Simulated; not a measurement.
Write the native input for the program that does the following.

- Task: relaxation of cell and atoms
- Functional: PBE
- Potentials or basis: built-in PAW
- Cutoff: 420 eV (not typed: the program's choice for these potentials)
- k mesh: 9 × 9 × 5
- Occupations: fermi-dirac, width 0.05 eV
- Spin: no spin polarisation
- Target pressure (GPa): 0

PtS2:

```
Pt S
1.0
     3.54320    0.00000    0.00000
    -1.77160    3.06850    0.00000
     0.00000    0.00000    5.03880
Pt S
1 2
Direct
  0.00000 0.00000 0.00000
  0.66667 0.33333 0.77300
  0.33333 0.66667 0.22700
```

One way to write it, as run:

input.yaml

```yaml
crystal:
  lattice:
    - [3.5432, 0.0, 0.0]
    - [-1.7716, 3.0685012107, 0.0]
    - [0.0, 0.0, 5.0388]
  atoms:
    - { symbol: Pt, position: [0.0, 0.0, 0.0] }
    - { symbol: S, position: [0.6666666667, 0.3333333333, 0.773] }
    - { symbol: S, position: [0.3333333333, 0.6666666667, 0.227] }
hamiltonian:
  xc: pbe
  pseudopotentials: { kind: paw }
kpoints:
  mp_grid: { grid: [9, 9, 5] }
scf:
  occupations: { method: fermi_dirac, width: 0.05 }
output:
  forces: true
  stress: true
  eigenvalues: true
relax:
  f_tol: 0.01
  max_steps: 40
  cell: { stress_tol: 0.05 }
```

Potentials or basis: built-in PAW.

Launch:

```bash
$ dft run input.yaml --threads 2 --pin off --max-ram 5632MiB --backend cpu --events-out ev --progress --plain --runs-dir out
```

It gave:

```
Relaxed volume                         : 23.99 Å³/atom
Relaxed cell                           : a = 3.577 Å, b = 3.577 Å, c = 6.496 Å, α = 90.00°, β = 90.00°, γ = 120.00°
Space group after relaxing (to 0.05 Å) : P-3m1 (No. 164)
Energy gained by relaxing              : 67.4 meV/atom
Ionic steps                            : 18
Pressure after relaxing                : 0.0 GPa
Band gap on the k mesh                 : 1.57 eV, indirect (least direct gap 1.59 eV)
```

Caveat: the volume moved by over 15 %; odd divisions of the mesh miss points on the zone boundary, where band edges often lie, so the gap on the mesh can be too wide; the plane-wave basis is chosen anew once the cell has moved, so the energies of steps on either side of that aren't comparable; spin-orbit coupling is left out, which moves the levels of the heavy elements; this functional lacks dispersion, which binds the layers, so the pressure and a relaxed spacing across them are unreliable, and here the layers came unbound.

Run time: 37 s on 2 threads of Arm Neoverse V1 (shared host), peak memory 0.37 GiB.
